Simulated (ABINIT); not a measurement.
# HfN (Fm-3m) in ABINIT: further runs, part 2 of 2

ABINIT 10.8.3 (patched build). Earlier steps stand in the parts before.

### 5 Relaxation of cell and atoms, PBE, target pressure 20 GPa, at which the enthalpy is minimised

run.abi

```
# Pseudopotentials
pp_dirpath "./"
pseudos "Hf.GGA_PBE-JTH.xml, N.GGA_PBE-JTH.xml"

# Structure
acell 3*1.0 Angstrom
rprim
     0.0000000000     2.2560000000     2.2560000000
     2.2560000000     0.0000000000     2.2560000000
     2.2560000000     2.2560000000     0.0000000000
ntypat 2
znucl 72 7
natom 2
typat 1 2
xcart
     0.0000000000     0.0000000000     0.0000000000
     2.2560000000     2.2560000000     2.2560000000 Angstrom
chkprim 0
chksymtnons 0
tolsym 1.0e-6

# Plane-wave basis
ecut 26.0
pawecutdg 48.0
pawxcdev 0

# k points
kptopt 1
ngkpt 10 10 10
nshiftk 1
shiftk 0.0 0.0 0.0

# Exchange and correlation
ixc 11

# Bands and occupations
nband 13
occopt 3
tsmear 0.05 eV

# SCF cycle
nstep 100
tolvrs 1.0e-9

# Output
iomode 3
prtwf 0
prtden 0
prteig 0
prtebands 0
enunit 1

# Relaxation
ionmov 2
ntime 60
tolmxf 5.0e-5
optcell 2
dilatmx 1.08
ecutsm 0.5
strtarget 3*-6.797862e-04 3*0.0
```

Potentials or basis: JTH PAW PBE v2.0.

Launch:

```bash
abinit run.abi > log 2>&1
```

run.abo:

```text
.Version 10.8.3 of ABINIT
 Symmetries : space group Fm -3 m (#225); Bravais cF (face-center cubic)
================================================================================
 Values of the parameters that define the memory need of the present run
     intxc =       0    ionmov =       2      iscf =      17    lmnmax =      18
     lnmax =       6     mgfft =      30  mpssoang =       3    mqgrid =    3001
     natom =       2  nloc_mem =       2    nspden =       1   nspinor =       1
    nsppol =       1      nsym =      48    n1xccc =       1    ntypat =       2
    occopt =       3   xclevel =       2
       mpw =        1258          nfft =       27000          nkpt =          47
 PAW method is used; the additional fine FFT grid is defined by:
   mgfftf=        45    nfftf =     91125
================================================================================
================================================================================

--------------------------------------------------------------------------------
------------- Echo of variables that govern the present computation ------------
--------------------------------------------------------------------------------
 -outvars: echo values of preprocessed input variables --------
            acell      1.8897261259E+00  1.8897261259E+00  1.8897261259E+00 Bohr
              amu      1.78490000E+02  1.40067400E+01
          chkprim           0
      chksymtnons           0
          dilatmx      1.08000000E+00
             ecut      2.60000000E+01 Hartree
           ecutsm      5.00000000E-01 Hartree
           enunit           1
           ionmov           2
              ixc          11
         kptrlatt       10    0    0      0   10    0      0    0   10
          kptrlen      6.02910657E+01
            natom           2
            nband          13
            ngfft          30      30      30
          ngfftdg          45      45      45
             nkpt          47
            nstep         100
             nsym          48
            ntime          60
           ntypat           2
           occopt           3
          optcell           2
        pawecutdg      4.80000000E+01 Hartree
         pawxcdev           0
           prtden           0
        prtebands           0
           prteig           0
            prtwf           0
            rprim      0.0000000000E+00  2.2560000000E+00  2.2560000000E+00
                       2.2560000000E+00  0.0000000000E+00  2.2560000000E+00
                       2.2560000000E+00  2.2560000000E+00  0.0000000000E+00
          spgroup         225
        strtarget     -6.79786200E-04 -6.79786200E-04 -6.79786200E-04
                       0.00000000E+00  0.00000000E+00  0.00000000E+00
           tolsym      1.00000000E-06
           tolvrs      1.00000000E-09
           tsmear      1.83746611E-03 Hartree
            typat      1  2
           useylm           1
           xangst      0.0000000000E+00  0.0000000000E+00  0.0000000000E+00
                       2.2560000000E+00  2.2560000000E+00  2.2560000000E+00
            xcart      0.0000000000E+00  0.0000000000E+00  0.0000000000E+00
                       4.2632221400E+00  4.2632221400E+00  4.2632221400E+00
             xred      0.0000000000E+00  0.0000000000E+00  0.0000000000E+00
                       5.0000000000E-01  5.0000000000E-01  5.0000000000E-01
            znucl       72.00000    7.00000

================================================================================

 chkinp: Checking input parameters for consistency.

================================================================================
== DATASET  1 ==================================================================

--- !DatasetInfo
iteration_state: {dtset: 1, }
dimensions: {natom: 2, nkpt: 47, mband: 13, nsppol: 1, nspinor: 1, nspden: 1, mpw: 1258, }
[... 338 lines left out ...]
 Angles (23,13,12)= [degrees]
  6.00000000000000E+01  6.00000000000000E+01  6.00000000000000E+01
 Lengths [Bohr]
  5.93577842132673E+00  5.93577842132673E+00  5.93577842132673E+00
 Stress tensor in cartesian coordinates (strten) [Ha/bohr^3]
 -6.80129493460579E-04  0.00000000000000E+00  0.00000000000000E+00
  0.00000000000000E+00 -6.80129493460579E-04  0.00000000000000E+00
  0.00000000000000E+00  0.00000000000000E+00 -6.80129493460566E-04
 Total energy (etotal) [Ha]= -6.01883771338353E+01

 Difference of energy with previous step (new-old):
           Absolute (Ha)= 5.37181E-05
           Relative     = 8.92500E-07

 At Broyd/MD step   3, gradients are converged :
  max grad (force/stress) = 3.4329E-05 < tolmxf= 5.0000E-05 ha/bohr (free atoms)

================================================================================

 ----iterations are completed or convergence reached----

 Mean square residual over all n,k,spin=   38.393E-10; max=  10.983E-07
 reduced coordinates (array xred) for    2 atoms
       0.000000000000      0.000000000000      0.000000000000
       0.500000000000      0.500000000000      0.500000000000
 rms dE/dt=  0.0000E+00; max dE/dt=  0.0000E+00; dE/dt below (all hartree)
    1       0.000000000000      0.000000000000      0.000000000000
    2       0.000000000000      0.000000000000      0.000000000000

 cartesian coordinates (angstrom) at end:
    1      0.00000000000000     0.00000000000000     0.00000000000000
    2      2.22107802596244     2.22107802596244     2.22107802596244

 cartesian forces (hartree/bohr) at end:
    1     -0.00000000000000    -0.00000000000000    -0.00000000000000
    2     -0.00000000000000    -0.00000000000000    -0.00000000000000
 frms,max,avg= 0.0000000E+00 0.0000000E+00   0.000E+00  0.000E+00  0.000E+00 h/b

 cartesian forces (eV/Angstrom) at end:
    1     -0.00000000000000    -0.00000000000000    -0.00000000000000
    2     -0.00000000000000    -0.00000000000000    -0.00000000000000
 frms,max,avg= 0.0000000E+00 0.0000000E+00   0.000E+00  0.000E+00  0.000E+00 e/A
 length scales=  5.935778421327  5.935778421327  5.935778421327 bohr
              =  3.141078667405  3.141078667405  3.141078667405 angstroms
 Fermi (or HOMO) energy (eV) =   2.64315   Average Vxc (eV)= -13.13521
 Eigenvalues (   eV  ) for nkpt=  47  k points:
 kpt#   1, nband= 13, wtk=  0.00100, kpt=  0.0000  0.0000  0.0000 (reduced coord)
 -59.95909  -28.32673  -28.32673  -28.32673  -15.20873   -0.49152   -0.49152   -0.49152
   2.22331    2.22331    2.22331    4.69922    4.88503
 prteigrs : prtvol=0 or 1, do not print more k-points.

--- !EnergyTerms
iteration_state     : {dtset: 1, itime: 3, icycle: 1, }
comment             : Components of total free energy in Hartree
kinetic             :  1.15169454786739E+01
hartree             :  5.81479391083434E+00
xc                  : -1.18580601124058E+01
Ewald energy        : -5.39409214571240E+01
psp_core            :  1.10267867087978E+01
local_psp           : -3.87306934802347E+00
PAW spherical_terms : -1.88746264004735E+01
internal            : -6.01881512197209E+01
'-kT*entropy'       : -2.29757962638597E-04
total_energy        : -6.01883809776835E+01
total_energy_eV     : -1.63780928230400E+03
...

--- !EnergyTermsDC
iteration_state     : {dtset: 1, itime: 3, icycle: 1, }
comment             : '"Double-counting" decomposition of free energy'
band_energy         : -1.24188440589297E+01
Ewald energy        : -5.39409214571240E+01
psp_core            :  1.10267867087978E+01
xc_dc               : -1.03912880203925E+01
PAW spherical_terms :  5.53611945177569E+00
internal            : -6.01881473758726E+01
'-kT*entropy'       : -2.29757962638597E-04
total_energy_dc     : -6.01883771338353E+01
total_energy_dc_eV  : -1.63780917770756E+03
...

--- !EnergyTermsWithPAWCore
iteration_state     : {dtset: 1, itime: 3, icycle: 1, }
comment             : 'Components of total free energy, including PAW core contributions'
Total energy        : -1.51333700667934E+04
Total energy DC     : -1.51333700629496E+04
Total energy (eV)   : -4.11799978090883E+05
Total energy DC (eV): -4.11799977986287E+05
...

 Cartesian components of stress tensor (hartree/bohr^3)
  sigma(1 1)= -6.80129493E-04  sigma(3 2)=  0.00000000E+00
  sigma(2 2)= -6.80129493E-04  sigma(3 1)=  0.00000000E+00
  sigma(3 3)= -6.80129493E-04  sigma(2 1)=  0.00000000E+00

-Cartesian components of stress tensor (GPa)         [Pressure=  2.0010E+01 GPa]
- sigma(1 1)= -2.00101005E+01  sigma(3 2)=  0.00000000E+00
- sigma(2 2)= -2.00101005E+01  sigma(3 1)=  0.00000000E+00
- sigma(3 3)= -2.00101005E+01  sigma(2 1)=  0.00000000E+00

== END DATASET(S) ==============================================================
================================================================================

 -outvars: echo values of variables after computation  --------
            acell      5.9357784213E+00  5.9357784213E+00  5.9357784213E+00 Bohr
           etotal     -6.0188377134E+01
            fcart     -0.0000000000E+00 -0.0000000000E+00 -0.0000000000E+00
                      -0.0000000000E+00 -0.0000000000E+00 -0.0000000000E+00
            rprim      0.0000000000E+00  7.0710678119E-01  7.0710678119E-01
                       7.0710678119E-01  0.0000000000E+00  7.0710678119E-01
                       7.0710678119E-01  7.0710678119E-01  0.0000000000E+00
           strten     -6.8012949346E-04 -6.8012949346E-04 -6.8012949346E-04
                       0.0000000000E+00  0.0000000000E+00  0.0000000000E+00
           xangst      0.0000000000E+00  0.0000000000E+00  0.0000000000E+00
                       2.2210780260E+00  2.2210780260E+00  2.2210780260E+00
             xred      0.0000000000E+00  0.0000000000E+00  0.0000000000E+00
                       5.0000000000E-01  5.0000000000E-01  5.0000000000E-01
 Calculation completed.
```

What came out:

```
Free energy                                            : -1637.8092 eV
Relaxed volume                                         : 10.96 Å³/atom
Relaxed cell                                           : a = 3.141 Å, b = 3.141 Å, c = 3.141 Å, α = 60.00°, β = 60.00°, γ = 60.00°
Space group after relaxing (to 0.05 Å)                 : Fm-3m (No. 225)
Energy change on relaxing (the enthalpy is what falls) : +39.9 meV/atom
Ionic steps                                            : 3
Pressure after relaxing                                : 20.0 GPa
Band gap on the k mesh                                 : none (metal or under the smearing width)
Valence electrons inside the program's atomic spheres  : Hf 9.78; N 2.59
```

Step by step:
```csv
step,energy change (eV),largest force (eV/Å),pressure (GPa),volume (Å³)
1,0.0000,0.0000,4.99,22.96
2,0.0784,0.0000,19.82,21.93
3,0.0799,0.0000,20.01,21.91
```

Final structure:
```yaml
crystal:
  lattice:
    - [0.00000, 2.22108, 2.22108]
    - [2.22108, 0.00000, 2.22108]
    - [2.22108, 2.22108, 0.00000]
  atoms:
    - { symbol: Hf, position: [0.00000, 0.00000, 0.00000] }
    - { symbol: N, position: [0.50000, 0.50000, 0.50000] }
```

### 6 Relaxation of cell and atoms, PBE, target pressure 30 GPa, at which the enthalpy is minimised

run.abi: that of step 5 with these lines changed.

```diff
@@ -59,2 +59,2 @@
 ecutsm 0.5
-strtarget 3*-6.797862e-04 3*0.0
+strtarget 3*-1.019679e-03 3*0.0
```

Potentials or basis: JTH PAW PBE v2.0.

Launch:

```bash
abinit run.abi > log 2>&1
```

Hardware: 1 thread of Intel Xeon 6975P-C (Granite Rapids), shared host.

It converged, with:

* Free energy: -1637.7192 eV
* Relaxed volume: 10.67 Å³/atom
* Relaxed cell: a = 3.113 Å, b = 3.113 Å, c = 3.113 Å, α = 60.00°, β = 60.00°, γ = 60.00°
* Space group after relaxing (to 0.05 Å): Fm-3m (No. 225)
* Energy change on relaxing (the enthalpy is what falls): +84.9 meV/atom
* Ionic steps: 4
* Pressure after relaxing: 30.0 GPa
* Band gap on the k mesh: none (metal or under the smearing width)
* Valence electrons inside the program's atomic spheres: Hf 9.84; N 2.59

Step by step:
| step | energy change (eV) | largest force (eV/Å) | pressure (GPa) | volume (Å³) |
| --- | --- | --- | --- | --- |
| 1 | 0.0000 | 0.0000 | 4.99 | 22.96 |
| 2 | 0.1857 | 0.0000 | 31.53 | 21.25 |
| 3 | 0.1686 | 0.0000 | 29.88 | 21.34 |
| 4 | 0.1698 | 0.0000 | 30.00 | 21.33 |

Final structure:
```
Hf N
1.0
     0.00000    2.20133    2.20133
     2.20133    0.00000    2.20133
     2.20133    2.20133    0.00000
Hf N
1 1
Direct
  0.00000 0.00000 0.00000
  0.50000 0.50000 0.50000
```

Levels at points of the mesh, in eV from the Fermi level:
```tsv
k point	band 7	band 8	band 9	band 10	band 11	band 12
(0.00, 0.00, 0.00)	-3.16	-3.16	-0.44	-0.44	-0.44	2.12
(0.50, 0.00, 0.00)	-6.64	-6.64	3.60	4.08	4.08	4.80
(0.50, 0.50, 0.00)	-4.22	-3.77	-3.77	4.50	6.13	6.13
```

Spin-orbit coupling is left out, which matters for the levels of Hf.

### 7 Summary

| cell | gap on the mesh (eV) | pressure (GPa) |
| --- | --- | --- |
| relaxed | none | 0.0 |
| relaxed to 5 GPa | none | 5.0 |
| relaxed to 10 GPa | none | 10.0 |
| relaxed to 20 GPa | none | 20.0 |
| relaxed to 30 GPa | none | 30.0 |

Alike in all rows: task relaxation of cell and atoms; level PBE; potentials or basis JTH PAW PBE v2.0; no spin polarisation; k mesh 10 × 10 × 10; cutoff (eV) 707; smearing fermi-dirac 0.05 eV.

Caveats: the relaxation stopped at its first step, so nothing moved (some runs).

Total energies depend on the potentials used, so only differences within one code and one set of settings carry meaning.
